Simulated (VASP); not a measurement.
# H2CNO (C2H4N2O2) (P2_1/c) in VASP: a series of runs, part 2 of 2

VASP 6.6.1. The steps go on from the part before.

## 3. Single point, PBE+D3(BJ)

This run uses another cell than the first one, of 9.10 Å³/atom, 1.008 times its volume.

Input file INCAR:

```
ALGO = Fast
EDIFF = 1E-6
ENCUT = 520
GGA = PE
ISIF = 2
ISMEAR = 0
IVDW = 12
LASPH = True
LCHARG = False
LREAL = Auto
LWAVE = False
NBANDS = 50
NELM = 100
PREC = Accurate
SIGMA = 0.02
```

Input file KPOINTS:

```
k-points
0
Gamma
  6 4 4
```

Input file POSCAR:

```
H2CNO
1.0
    3.5429107179      0.0000000000     -0.0289520504
    0.0000000000      6.2030735434      0.0000000000
   -3.4983168380      0.0000000000      8.3119552419
H C N O
8 4 4 4
Direct
    0.7057470086      0.8294675021      0.9010411173
    0.2942529914      0.3294675021      0.5989588827
    0.2942529914      0.1705324979      0.0989588827
    0.7057470086      0.6705324979      0.4010411173
    0.9788450297      0.6174190189      0.1285361011
    0.0211549703      0.1174190189      0.3714638989
    0.0211549703      0.3825809811      0.8714638989
    0.9788450297      0.8825809811      0.6285361011
    0.1092636038      0.7807424820      0.1395658330
    0.8907363962      0.2807424820      0.3604341670
    0.8907363962      0.2192575180      0.8604341670
    0.1092636038      0.7192575180      0.6395658330
    0.9360742879      0.8962892718      0.0041738615
    0.0639257121      0.3962892718      0.4958261385
    0.0639257121      0.1037107282      0.9958261385
    0.9360742879      0.6037107282      0.5041738615
    0.3874050100      0.8496340985      0.2652634615
    0.6125949900      0.3496340985      0.2347365385
    0.6125949900      0.1503659015      0.7347365385
    0.3874050100      0.6503659015      0.7652634615
```

Potentials or basis: VASP PAW PBE potentials, release 64 (H, C, N, O).

On the command line:

```
cat potpaw_PBE.64/H/POTCAR potpaw_PBE.64/C/POTCAR potpaw_PBE.64/N/POTCAR potpaw_PBE.64/O/POTCAR > POTCAR
mpirun -np 1 vasp_std > vasp.out
```

OUTCAR:

```text
EDIFF = 1E-6
   ENCUT = 520
   GGA = PE
   ISIF = 2
   ISMEAR = 0
   IVDW = 12
   LASPH = True
   LREAL = Auto
   NELM = 100
   PREC = Accurate
 IVDW          = 12

 ion  position               nearest neighbor table
   1  0.706  0.829  0.901-  13 1.05
   2  0.294  0.329  0.599-  14 1.05
   3  0.294  0.171  0.099-  15 1.05
   4  0.706  0.671  0.401-  16 1.05
   5  0.979  0.617  0.129-   9 1.10
   6  0.021  0.117  0.371-  10 1.10
   7  0.021  0.383  0.871-  11 1.10
   8  0.979  0.883  0.629-  12 1.10
   9  0.109  0.781  0.140-   5 1.10  17 1.25  13 1.34
  10  0.891  0.281  0.360-   6 1.10  18 1.25  14 1.34
  11  0.891  0.219  0.860-   7 1.10  19 1.25  15 1.34
  12  0.109  0.719  0.640-   8 1.10  20 1.25  16 1.34
  13  0.936  0.896  0.004-   1 1.05   9 1.34  15 1.38
  14  0.064  0.396  0.496-   2 1.05  10 1.34  16 1.38
  15  0.064  0.104  0.996-   3 1.05  11 1.34  13 1.38
  16  0.936  0.604  0.504-   4 1.05  12 1.34  14 1.38
  17  0.387  0.850  0.265-   9 1.25
  18  0.613  0.350  0.235-  10 1.25
  19  0.613  0.150  0.735-  11 1.25
  20  0.387  0.650  0.765-  12 1.25

  LATTYP: Found a simple monoclinic cell.
 ALAT       =     3.5430290115
 B/A-ratio  =     1.7507825997
 C/A-ratio  =     2.3378649189
 COS(beta)  =    -0.0027879111

  Lattice vectors:

 A1 = (   3.5429107179,   0.0000000000,  -0.0289520504)
 A2 = (   0.0000000000,   6.2030735434,   0.0000000000)
 A3 = (   0.0445938799,   0.0000000000,   8.2830031915)

Analysis of symmetry for initial positions (statically):
=====================================================================
 Subroutine PRICEL returns:
 Original cell was already a primitive cell.

 Routine SETGRP: Setting up the symmetry group for a
 simple monoclinic supercell.

 Subroutine GETGRP returns: Found  4 space group operations
 (whereof  2 operations were pure point group operations)
 out of a pool of  4 trial point group operations.

The static configuration has the point symmetry S_2 .
 The point group associated with its full space group is C_2h.

Analysis of symmetry for dynamics (positions and initial velocities):
=====================================================================
 Subroutine PRICEL returns:
 Original cell was already a primitive cell.

 Routine SETGRP: Setting up the symmetry group for a
 simple monoclinic supercell.

 Subroutine GETGRP returns: Found  4 space group operations
 (whereof  2 operations were pure point group operations)
 out of a pool of  4 trial point group operations.

The dynamic configuration has the point symmetry S_2 .
 The point group associated with its full space group is C_2h.

 Subroutine INISYM returns: Found  4 space group operations
 (whereof  2 operations are pure point group operations),
 and found     1 'primitive' translations

----------------------------------------------------------------------------------------

                                     Primitive cell

  volume of cell :     182.0430

  direct lattice vectors                    reciprocal lattice vectors
     3.542910718  0.000000000 -0.028952050     0.283227913  0.000000000  0.119204321
     0.000000000  6.203073543  0.000000000     0.000000000  0.161210405  0.000000000
    -3.498316838  0.000000000  8.311955242     0.000986534  0.000000000  0.120723847
[... 101 lines left out ...]
 [... further k-points ...]
   k-points           NKPTS =     42   k-points in BZ     NKDIM =     42   number of bands    NBANDS=     50
   number of dos      NEDOS =    301   number of ions     NIONS =     20
   total plane-waves  NPLWV =  94080
   dimension x,y,z NGX =    28 NGY =   48 NGZ =   70
   dimension x,y,z NGXF=    56 NGYF=   96 NGZF=  140
   ions per type =               8   4   4   4
   NGX,Y,Z   is equivalent  to a cutoff of  13.14, 12.86, 12.90 a.u.
   NGXF,Y,Z  is equivalent  to a cutoff of  26.28, 25.73, 25.81 a.u.
 SYSTEM =  unknown system
   PREC   = accura    normal or accurate (medium, high low for compatibility)
   ISTART =      0    job   : 0-new  1-cont  2-samecut
   ICHARG =      2    charge: 1-file 2-atom 10-const
   ISPIN  =      1    spin polarized calculation?
   LNONCOLLINEAR =      F non collinear calculations
   LSORBIT =      F    spin-orbit coupling
   LASPH  =      T    aspherical Exc in radial PAW
   ENCUT  =  520.0 eV  38.22 Ry    6.18 a.u.   6.59 11.53 16.77*2*pi/ulx,y,z
   NELM   =    100;   NELMIN=  2; NELMDL= -5     # of ELM steps
   EDIFF  = 0.1E-05   stopping-criterion for ELM
   LREAL  =      T    real-space projection
   EDIFFG = 0.1E-04   stopping-criterion for IOM
   NSW    =      0    number of steps for IOM
   IBRION =     -1    ionic relax: 0-MD 1-quasi-New 2-CG
   NFREE  =      0    steps in history (QN), initial steepest desc. (CG)
   ISIF   =      2    stress and relaxation
   ISYM   =      2    0-nonsym 1-usesym 2-fastsym
   POTIM  = 0.5000    time-step for ionic-motion
   TEBEG  =    0.0;   TEEND  =   0.0 temperature during run
   PSTRESS=    0.0 pullay stress
   NELECT =      68.0000    total number of electrons
   NUPDOWN=      -1.0000    fix difference up-down
   EMIN   =  10.00;   EMAX   =-10.00  energy-range for DOS
   EFERMI =   0.00;   METHOD = LEGACY
   ISMEAR =     0;   SIGMA  =   0.02  broadening in eV -4-tet -1-fermi 0-gaus
   EFERMI_NEDOS =   21; number of points for ismear=-14 and -15
   IALGO  =     68    algorithm
   IMIX   =      4    mixing-type and parameters
     AMIX     =   0.40;   BMIX     =  1.00
     AMIX_MAG =   1.60;   BMIX_MAG =  1.00
  volume/ion in A,a.u.               =       9.10        61.42
  Fermi-wavevector in a.u.,A,eV,Ry     =   1.179016  2.228018 18.913176  1.390079
  Thomas-Fermi vector in A             =   2.315335
   LORBIT       =      0    0 simple, 1 ext, 2 COOP (PROOUT), +10 PAW based schemes
   GGA     = PE    functional components
   LHFCALC =     F    Hartree Fock is set to
   AEXX    =    0.0000 exact exchange contribution
   IVDW    =    12    specifies the selected vdW correction
   LEPSILON=     F    determine dielectric tensor
   LRPA    =     F    only Hartree local field effects (RPA)
 non-spin polarized calculation
 RMM-DIIS sequential band-by-band and
 Gauss-broadening in eV      SIGMA  =   0.02
  energy-cutoff  :      520.00
  volume of cell :      182.04
 maximum number of plane-waves:      4931
 NGX is ok and might be reduce to    28
   NGX = 13   NGY = 23   NGZ = 33

 number of electron      67.9999988 magnetization

 Free energy of the ion-electron system (eV)
  ---------------------------------------------------
  ext. energy  EPLUGINS =         0.00000000
  ---------------------------------------------------
  free energy    TOTEN  =      -125.63821034 eV

  energy without entropy =     -125.63821034  energy(sigma->0) =     -125.63821034

 E-fermi :   0.1196     XC(G=0):  -8.4954

 val. band max:       -0.0273346266   @ k =   0.5000   0.0000   0.0000
 cond. band min:       3.5156094783   @ k =   0.5000   0.0000   0.0000
 fundamental gap:      3.5429441049
 Fermi energy:         0.1196005077

 k-point     1 :       0.0000    0.0000    0.0000
  band No.  band energies     occupation
      1     -21.7551      2.00000
      2     -21.4901      2.00000
      3     -20.7503      2.00000
      4     -20.6762      2.00000
      5     -19.6334      2.00000
      6     -19.3631      2.00000
[... 1165 lines left out ...]
     45       8.8917      0.00000
     46       9.6086      0.00000

 [... further k-points ...]

 [bands above 46 left out]

------------------------ aborting loop because EDIFF is reached ----------------------------------------

 Edisp (eV)   -1.42082

 E8    (eV) :    -0.3381

  FORCE on cell =-STRESS in cart. coord.  units (eV):
  Direction    XX          YY          ZZ          XY          YZ          ZX
  --------------------------------------------------------------------------------------
  -------------------------------------------------------------------------------------
  Total       0.05635     0.02997     1.13281     0.00000     0.00000     0.66136
  in kB       0.49596     0.26380     9.96993     0.00000     0.00000     5.82070
  external pressure =        3.58 kB  Pullay stress =        0.00 kB

 VOLUME and BASIS-vectors are now :
 -----------------------------------------------------------------------------
  energy-cutoff  :      520.00
  volume of cell :      182.04
      direct lattice vectors                 reciprocal lattice vectors
     3.542910718  0.000000000 -0.028952050     0.283227913  0.000000000  0.119204321
     0.000000000  6.203073543  0.000000000     0.000000000  0.161210405  0.000000000
    -3.498316838  0.000000000  8.311955242     0.000986534  0.000000000  0.120723847

 POSITION                                       TOTAL-FORCE (eV/Angst)
 -----------------------------------------------------------------------------------
     -0.65173      5.14525      7.46898         0.006393     -0.002744      0.016794
     -1.05284      2.04371      4.97000        -0.006393     -0.002744     -0.016794
      0.69632      1.05783      0.81402        -0.006393      0.002744     -0.016794
      1.09743      4.15936      3.31300         0.006393      0.002744      0.016794
      3.01830      3.82990      1.04005         0.000028     -0.002226      0.000303
     -1.22455      0.72836      3.08698        -0.000028     -0.002226     -0.000303
[... 12 lines left out ...]
     -0.39997      0.93273      6.08936        -0.165460     -0.117100     -0.320109
     -1.30459      4.03427      6.34962         0.165460     -0.117100      0.320109
 -----------------------------------------------------------------------------------
    total drift:                                0.000000      0.000000     -0.000000

  FREE ENERGIE OF THE ION-ELECTRON SYSTEM (eV)
  ---------------------------------------------------
  free  energy   TOTEN  =      -127.0590310200 eV

  energy  without entropy=     -127.0590310200  energy(sigma->0) =     -127.05903102
```

It took 16 min on 1 thread of Intel Xeon Platinum 8488C (Sapphire Rapids), shared host; peak memory 0.44 GiB.

Results:

```yaml
Free_energy: -127.0590 eV
Pressure: 0.4 GPa
Largest_force: 0.379 eV/Å
Band_gap_on_the_k_mesh: 3.54 eV, direct
Dispersion_energy_per_atom: -0.071 eV
```

Forces on the atoms (eV/Å):
```
H    0.006 -0.003  0.017
H   -0.006 -0.003 -0.017
H   -0.006  0.003 -0.017
H    0.006  0.003  0.017
H    0.000 -0.002  0.000
H    0.000 -0.002  0.000
H    0.000  0.002  0.000
H    0.000  0.002  0.000
C   -0.163 -0.139 -0.291
C    0.163 -0.139  0.291
C    0.163  0.139  0.291
C   -0.163  0.139 -0.291
N   -0.017 -0.012 -0.037
N    0.017 -0.012  0.037
N    0.017  0.012  0.037
N   -0.017  0.012 -0.037
O    0.165  0.117  0.320
O   -0.165  0.117 -0.320
O   -0.165 -0.117 -0.320
O    0.165 -0.117  0.320
```

Stress tensor (GPa, compression positive):
```
0.05 0.00 0.58
0.00 0.03 0.00
0.58 0.00 1.00
```

Caveat: the standard files for N, O and F lose accuracy on very short bonds. As with any semilocal functional, this PBE gap is likely too small.
